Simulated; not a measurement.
# CaPd (Pm-3m): convergence with smearing width

Aim: find how far smearing width must go before the results for CaPd settle, at LDA. This setting moves, with any that are tied to it; all else stays.

Everything below comes from runs of the program. Logs are shortened: lines on timing, memory, paths and dates and some standing lists are left out, and cuts for length are marked.

## Step 1: The structure

Symmetry: Pm-3m, No. 221, cubic system. Conventional cell: a = 3.506 Å, b = 3.506 Å, c = 3.506 Å, α = 90.00°, β = 90.00°, γ = 90.00°. Pd (site symmetry m-3m) has 8 Ca at 3.04 Å as nearest neighbours. Ca (site symmetry m-3m) has 8 Pd at 3.04 Å as nearest neighbours.

The cell comes from a database or a generator and needn't be the stable form of this composition.

## Step 2: With smearing width 0.3 eV

input.yaml

```yaml
crystal:
  lattice:
    - [3.50568548, 0.0, 0.0]
    - [0.0, 3.50568548, 0.0]
    - [0.0, 0.0, 3.50568548]
  atoms:
    - { symbol: Pd, position: [0.5, 0.5, 0.5] }
    - { symbol: Ca, position: [0.0, 0.0, 0.0] }
hamiltonian:
  xc: lda
  pseudopotentials: { kind: paw, level: accurate }
kpoints:
  mp_grid: { grid: [6, 6, 6] }
scf:
  occupations: { method: fermi_dirac, width: 0.3 }
output:
  forces: true
  stress: true
  eigenvalues: true
```

Potentials or basis: built-in PAW earlier set.

Started as:

```sh
> dft run input.yaml --threads 2 --pin off --max-ram 5632MiB --backend cpu --events-out ev --progress --plain --runs-dir out
```

It took 1.9 s on 2 threads of Arm Neoverse V1, shared host; peak memory 0.32 GiB.

What came out:

* Free energy: -8619.8798 eV
* Pressure: -4.5 GPa
* Band gap on the k mesh: none (metal or under the smearing width)

## Step 3: With smearing width 0.2 eV

Changes to input.yaml since step 2:

```diff
@@ -14,3 +14,3 @@
 scf:
-  occupations: { method: fermi_dirac, width: 0.3 }
+  occupations: { method: fermi_dirac, width: 0.2 }
 output:
```

Potentials or basis: built-in PAW earlier set.

Started as:

```sh
> dft run input.yaml --threads 2 --pin off --max-ram 5632MiB --backend cpu --events-out ev --progress --plain --runs-dir out
```

It took 1.4 s on 2 threads of Arm Neoverse V1, shared host; peak memory 0.31 GiB.

What came out:

```yaml
Free_energy: -8619.8066 eV
Pressure: -4.6 GPa
Band_gap_on_the_k_mesh: none (metal or under the smearing width)
```

## Step 4: With smearing width 0.15 eV

Changes to input.yaml since step 3:

```diff
@@ -14,3 +14,3 @@
 scf:
-  occupations: { method: fermi_dirac, width: 0.2 }
+  occupations: { method: fermi_dirac, width: 0.15 }
 output:
```

Started as:

```sh
> dft run input.yaml --threads 2 --pin off --max-ram 5632MiB --backend cpu --events-out ev --progress --plain --runs-dir out
```

Run time: 1.8 s. Hardware: 2 threads of Arm Neoverse V1, shared host; peak memory 0.32 GiB.

Results:

| Item | Value |
| --- | --- |
| Free energy | -8619.7813 eV |
| Pressure | -4.5 GPa |
| Band gap on the k mesh | none (metal or under the smearing width) |

## Step 5: With smearing width 0.1 eV

Changes to input.yaml since step 4:

```diff
@@ -14,3 +14,3 @@
 scf:
-  occupations: { method: fermi_dirac, width: 0.15 }
+  occupations: { method: fermi_dirac, width: 0.1 }
 output:
```

Started as:

```sh
> dft run input.yaml --threads 2 --pin off --max-ram 5632MiB --backend cpu --events-out ev --progress --plain --runs-dir out
```

It took 1.2 s on 2 threads of Arm Neoverse V1, shared host; peak memory 0.31 GiB.

What came out:

```
Free energy            : -8619.7628 eV
Pressure               : -4.5 GPa
Band gap on the k mesh : none (metal or under the smearing width)
```

## Step 6: With smearing width 0.05 eV

Changes to input.yaml since step 5:

```diff
@@ -14,3 +14,3 @@
 scf:
-  occupations: { method: fermi_dirac, width: 0.1 }
+  occupations: { method: fermi_dirac, width: 0.05 }
 output:
```

Potentials or basis: built-in PAW earlier set.

Started as:

```sh
> dft run input.yaml --threads 2 --pin off --max-ram 5632MiB --backend cpu --events-out ev --progress --plain --runs-dir out
```

Wall time 1.3 s (2 threads of Arm Neoverse V1, shared host); peak memory 0.31 GiB.

The run converged. Its results:

- Free energy: -8619.7482 eV
- Pressure: -4.5 GPa
- Band gap on the k mesh: none (metal or under the smearing width)

## Step 7: With smearing width 0.025 eV

Changes to input.yaml since step 6:

```diff
@@ -14,3 +14,3 @@
 scf:
-  occupations: { method: fermi_dirac, width: 0.05 }
+  occupations: { method: fermi_dirac, width: 0.025 }
 output:
```

Started as:

```sh
> dft run input.yaml --threads 2 --pin off --max-ram 5632MiB --backend cpu --events-out ev --progress --plain --runs-dir out
```

It took 1.3 s on 2 threads of Arm Neoverse V1, shared host; peak memory 0.31 GiB.

Results (log left out):

```yaml
Free_energy: -8619.7423 eV
Pressure: -4.4 GPa
Band_gap_on_the_k_mesh: none (metal or under the smearing width)
```

## Step 8: With smearing width 0.01 eV

Changes to input.yaml since step 7:

```diff
@@ -14,3 +14,3 @@
 scf:
-  occupations: { method: fermi_dirac, width: 0.025 }
+  occupations: { method: fermi_dirac, width: 0.01 }
 output:
```

Started as:

```sh
> dft run input.yaml --threads 2 --pin off --max-ram 5632MiB --backend cpu --events-out ev --progress --plain --runs-dir out
```

It took 1.3 s on 2 threads of Arm Neoverse V1, shared host; peak memory 0.31 GiB.

Results (log left out):

| Item | Value |
| --- | --- |
| Free energy | -8619.7400 eV |
| Pressure | -4.3 GPa |
| Band gap on the k mesh | none (metal or under the smearing width) |

## Step 9: With smearing width 0.005 eV

Changes to input.yaml since step 8:

```diff
@@ -14,3 +14,3 @@
 scf:
-  occupations: { method: fermi_dirac, width: 0.01 }
+  occupations: { method: fermi_dirac, width: 0.005 }
 output:
```

Potentials or basis: built-in PAW earlier set.

Started as:

```sh
> dft run input.yaml --threads 2 --pin off --max-ram 5632MiB --backend cpu --events-out ev --progress --plain --runs-dir out
```

Standard output:

```text
Warning: RAYON_NUM_THREADS=2 ignored (pool sized by the plan → 2); use --threads N
Engine: dft, aarch64-unknown-linux-gnu
Pseudopotentials: kind: paw, level: accurate
Pseudopotential: Pd, paw, valence charge 18, recommended cutoff 720 eV (high), Pd.paw
Pseudopotential: Ca, paw, valence charge 10, recommended cutoff 620 eV (high), Ca.paw
Functional definition: SPW92
  exchange = slater_x
  correlation = pw_c
Crystal: 2 atoms, lattice volume = 43.084 Å³
Basis set: ecut = 720 eV, 1863 PW (Γ)
Bands: 18, of which v1, the nominal top of the filled ones, is band 14 counted from 1 (13 counted from 0)
Symmetry: 48 space group operations
Space group: Pm-3m (ITA 221), of the structure as read, at distance tolerance 3.5e-5 Å
k-points: 20 of 216
Non-local potential: Pd, projectors of the file, l = 0: 3, l = 1: 3, l = 2: 2, l = 3: 2
Non-local potential: Ca, projectors of the file, l = 0: 2, l = 1: 2, l = 2: 2, l = 3: 1
PAW form: soft (Blöchl's): semilocal exchange-correlation on the pseudo side does not see the compensation charge
PAW frozen core: Pd, regenerated for the run's functional, and the local potential with it (the file was generated under x = pbe(κ = 0.804, μ = 0.2195149727645171), c = pbe(β = 0.06672455060314922))
PAW frozen core: Ca, regenerated for the run's functional, and the local potential with it (the file was generated under x = pbe(κ = 0.804, μ = 0.2195149727645171), c = pbe(β = 0.06672455060314922))
PAW one-centre angular grid: Pd, 590 points (default); XC on 96 Gauss nodes
PAW one-centre angular grid: Ca, 194 points (default); XC on 64 Gauss nodes
Initial density: superposition of atomic densities (chi_scale 0.1, normalization cell, long waves kept (reshape's long-wave potential 0.00 eV rms))
Initial wavefunctions: pseudopotential atomic-orbital guess
Functional: x = slater, c = lda
SCF iter   1: F=—  HF=-8636.806781 eV  |F-HF|=—  |Δ(HF+E_count)|=         —  Δρ=5.49e-1  dr2=2.39e2  ethr=3.10e-3  ⟨swp⟩=6.8  Hψ=2062  notcnv=0
preconditioner: auto → Resta (q_TF=auto, 2.539 Å⁻¹)  ε∞=36.1  [insulator: Δε(μ)=0.281 eV  Ē_g=3.309 eV  σ=0.005 eV  W_gap=0.64  n_scr=18 (ndim 8)  ℏωp=19.6 eV  f_vac=0.000  D(μ)=7.36/eV (n_scr^D=122)  ε∞_Penn≈36.1]
SCF iter   2: F=—  HF=-8620.240476 eV  |F-HF|=—  |Δ(HF+E_count)|=    1.66e1  Δρ=9.70e-2  dr2=3.74e0  ethr=3.10e-3  ⟨swp⟩=3.8  Hψ=988  notcnv=0
SCF iter   3: F=—  HF=-8619.938164 eV  |F-HF|=—  |Δ(HF+E_count)|=   3.02e-1  Δρ=5.00e-2  dr2=8.85e-1  ethr=3.10e-3  ⟨swp⟩=2.1  Hψ=702  notcnv=0  defer=4
SCF iter   4: F=—  HF=-8619.748145 eV  |F-HF|=—  |Δ(HF+E_count)|=   1.90e-1  Δρ=6.85e-3  dr2=2.11e-2  ethr=3.10e-3  ⟨swp⟩=2.0  Hψ=640  notcnv=0  defer=4
SCF iter   5: F=—  HF=-8619.740542 eV  |F-HF|=—  |Δ(HF+E_count)|=   7.60e-3  Δρ=2.13e-3  dr2=2.25e-3  ethr=7.54e-5  ⟨swp⟩=2.8  Hψ=651  notcnv=0  defer=4
SCF iter   6: F=—  HF=-8619.739814 eV  |F-HF|=—  |Δ(HF+E_count)|=   7.28e-4  Δρ=6.71e-4  dr2=1.98e-4  ethr=8.03e-6  ⟨swp⟩=3.0  Hψ=614  notcnv=0  defer=4
SCF iter   7: F=—  HF=-8619.739797 eV  |F-HF|=—  |Δ(HF+E_count)|=   1.69e-5  Δρ=1.89e-4  dr2=2.71e-5  ethr=7.05e-7  ⟨swp⟩=3.0  Hψ=653  notcnv=0  defer=4
SCF iter   8: F=—  HF=-8619.739783 eV  |F-HF|=—  |Δ(HF+E_count)|=   1.37e-5  Δρ=1.15e-4  dr2=1.32e-5  ethr=9.66e-8  ⟨swp⟩=1.1  Hψ=369  notcnv=0  defer=4
SCF iter   9: F=—  HF=-8619.739780 eV  |F-HF|=—  |Δ(HF+E_count)|=   2.61e-6  Δρ=6.06e-5  dr2=3.48e-6  ethr=4.71e-8  ⟨swp⟩=1.1  Hψ=360  notcnv=0  defer=4
SCF iter  10: F=-8619.739780 eV  HF=-8619.739780 eV  |F-HF|=1.08e-8  |Δ(HF+E_count)|=   8.11e-7  Δρ=5.19e-6  dr2=1.49e-8  ethr=3.57e-10  ⟨swp⟩=4.7  Hψ=1660  notcnv=0
SCF 1 converged in 10 iterations: F = -8619.739780 eV  dr2 = 1.49e-8
SCF converged after 10 iterations
Free energy (F): -8619.739780 eV
Harris-Foulkes:  -8619.739780 eV  (|F-HF|=1.08e-8)
Internal energy: -8619.739616 eV  (E = F + TS)
E sigma→0 (E₀):  -8619.739698 eV
Entropy (-TS):   -0.000164 eV (-0.082 meV/atom)
Fermi energy:    10.956229 eV
--- Per-component energies (eV) ---
  E_band       = -387.522675
  E_kinetic    = 1095.307708
  E_local      = -4540.337584  (includes V_loc(G=0)·N_el)
  E_nonlocal   = 1426.340461
  E_hartree    = 1314.903547
  E_xc         = -391.331154
  E_vxc        = -473.977052  (∫ρ·V_xc dr)
  E_paw        = -4461.976604  (= ΣΔE_a)
  E_vpaw       = -524.669779  (= ΣTr[D̂ρ^β])
  E_aug_tail   = 0.000000  (compensation charges beyond the density's cutoff)
  E_ewald      = -3063.610646
  E_core_change = 0.964655  (= ΣΔE_core)
  E_smearing   = -0.000164  (= −TS)
  E_closure    = 0.000000  (closes the sum)
  Σ components = -8619.739780   (vs F -8619.739780, Δ=0.00e0)
--- Forces (eV/Å), atoms counted from 1 ---
  atom   1  Pd     0.00000000     0.00000000    -0.00000000
  atom   2  Ca    -0.00000000    -0.00000000     0.00000000
  max |Σ_I F_I| component: 6.53e-29 eV/Å
--- Stress (GPa, compression-positive) ---
       -4.326126       0.000000       0.000000
        0.000000      -4.326126       0.000000
        0.000000       0.000000      -4.326126
  P = ⅓ Tr σ = -4.3261 GPa (-43.261 kbar)
--- Band table (eV; the first three rows and the last of 20) ---
  k-point 0: bands = ["-72.5132", "-38.3127", "-38.3127", "-38.3127", "-28.8856", "-10.0549", "-10.0549", "-10.0549", "5.9741", "7.9033", "7.9033", "9.2576", "9.2576", "9.2576", "14.1777", "14.1777", "16.9181", "16.9181"]
  k-point 1: bands = ["-72.5131", "-38.3161", "-38.3125", "-38.3125", "-28.8797", "-10.1228", "-10.0506", "-10.0506", "6.3926", "8.0036", "8.1009", "9.1946", "9.1946", "9.2936", "13.9808", "14.0000", "15.9583", "15.9583"]
  k-point 2: bands = ["-72.5128", "-38.3228", "-38.3120", "-38.3120", "-28.8680", "-10.2557", "-10.0421", "-10.0421", "7.4292", "8.2229", "8.6507", "9.0743", "9.0743", "9.3677", "12.5167", "13.6225", "14.9888", "14.9888"]
  k-point 19: bands = ["-72.5118", "-38.3234", "-38.3234", "-38.3234", "-28.8222", "-10.2509", "-10.2509", "-10.2509", "8.4593", "8.4593", "8.4593", "9.8632", "9.8632", "11.6326", "11.6326", "11.6326", "15.6953", "17.5584"]
```

Wall time 1.3 s (2 threads of Arm Neoverse V1, shared host); peak memory 0.31 GiB.

Results:

```
Free energy            : -8619.7398 eV
Pressure               : -4.3 GPa
Band gap on the k mesh : none (metal or under the smearing width)
```

## Step 10: The series at a glance

```
smearing width  energy less the tightest run, at zero smearing (meV/atom)  pressure (GPa)  SCF cycles  CPU time (s)  peak memory (GiB)
        0.3 eV                                                      -3.07           -4.52          11           3.6               0.32
        0.2 eV                                                      -4.51           -4.55          11           2.7               0.31
       0.15 eV                                                      -4.60           -4.53          11           3.5               0.32
        0.1 eV                                                      -3.53           -4.51           9           2.2               0.31
       0.05 eV                                                      -0.98           -4.47          10           2.4               0.31
      0.025 eV                                                      -0.04           -4.42          10           2.4               0.31
       0.01 eV                                                       0.03           -4.34          10           2.4               0.31
      0.005 eV                                                       0.00           -4.33          10           2.4               0.31
```

Against the tightest run, the energy stays within 1 meV/atom from 0.05 eV on; the pressure stays within 0.1 GPa from 0.025 eV on. Narrower smearing needs a denser k mesh, so at a fixed mesh the narrowest width isn't the most accurate. The tightest run that finished is the yardstick and may itself not be fully converged.

Caveats: the PAW data sets come from PBE, with cores solved anew for the run's functional, which leaves a small shift of forces and pressure.
